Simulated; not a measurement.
## ScAg: the change of pressure with volume scale

Periodic Kohn-Sham DFT of a crystal at fixed atoms, scaled to volume_scale times the given cell; pressure positive in compression, energy less spherical unpolarised free atoms, largest_vzz the field gradient of largest size among the nuclei. The results are calculated, by an electronic-structure code.

The cell before it is scaled or strained (space group Pm-3m, No. 221):
```
CELL_PARAMETERS angstrom
3.41200 0.00000 0.00000
0.00000 3.41200 0.00000
0.00000 0.00000 3.41200
ATOMIC_POSITIONS crystal
Sc 0.50000 0.50000 0.50000
Ag 0.00000 0.00000 0.00000
```

Settings of every row: method frozen-core PAW; functional PBEsol; relativity scalar; k mesh 10x10x10; filling fermi-dirac; smearing width 0.05 eV; wave cutoff 420 eV; paw set soft_2.

Atom start moment: 0 on all atoms.

Limits: PAW files made with PBE.

| row | volume scale | V (Å³/atom) | pressure (GPa) |
| --- | --- | --- | --- |
| 1 | 0.94 | 18.669 | 3.69 |
| 2 | 0.96 | 19.066 | 1.516 |
| 3 | 0.98 | 19.464 | -0.427 |
| 4 | 0.99 | 19.662 | -1.32 |
| 5 | 1 | 19.861 | -2.162 |
| 6 | 1.01 | 20.059 | -2.959 |
| 7 | 1.02 | 20.258 | ? |
| 8 | 1.04 | 20.655 | -5.092 |
| 9 | 1.06 | 21.052 | -6.322 |

Question: what pressure should row 7 give?

Worked fit of pressure. Take u = (V_r/V)^(2/3) − 1 with V_r = 19.761 Å³ an atom, which is twice the finite (Eulerian) strain; such expansions in the strain, on which the Birch-Murnaghan equation of state is built, carry the rest volume and the bulk modulus. The shown rows have u = 0.03862, 0.02416, 0.01015, 0.00335, -0.00336, -0.00993, -0.02907, -0.04131. Least squares give pressure = −1.7449 + 125.81 × u + 375.02 × u² + 283 × u³ GPa; a parabola predicts inner rows, each left out in turn, worse (root mean square 0.0046 against 0.0022 GPa). The rows lie off it by 0.000, -0.002, 0.002, -0.001, 0.001, -0.002, 0.000, 0.000. The pressure vanishes at u = 0.0133, or V = 19.37 Å³ an atom, and there the bulk modulus at fixed shape and fractions is B = −V dP/dV = (2/3)(1 + u) dP/du = 91.8 GPa. The withheld row has u = -0.01642, so the fit gives −1.7449 + 125.81 × (-0.01642) + 375.02 × (-0.01642)² + 283 × (-0.01642)³ = -3.711 GPa.

The calculation gave -3.711 GPa. The fit meets it to the printed digit.

Run times: 9 timed runs behind this (inputs of 2 atoms) took 3.8 to 7.7 s of wall time each (median 4.6 s), on one thread of Arm Neoverse V1 or Intel Xeon 6975P-C (Granite Rapids). Launch command: `dft run input.yaml --threads 1 --pin off --max-ram 3072MiB --backend cpu --events-out ev --progress --plain --runs-dir out`. The hosts were shared, and the program was a development build.
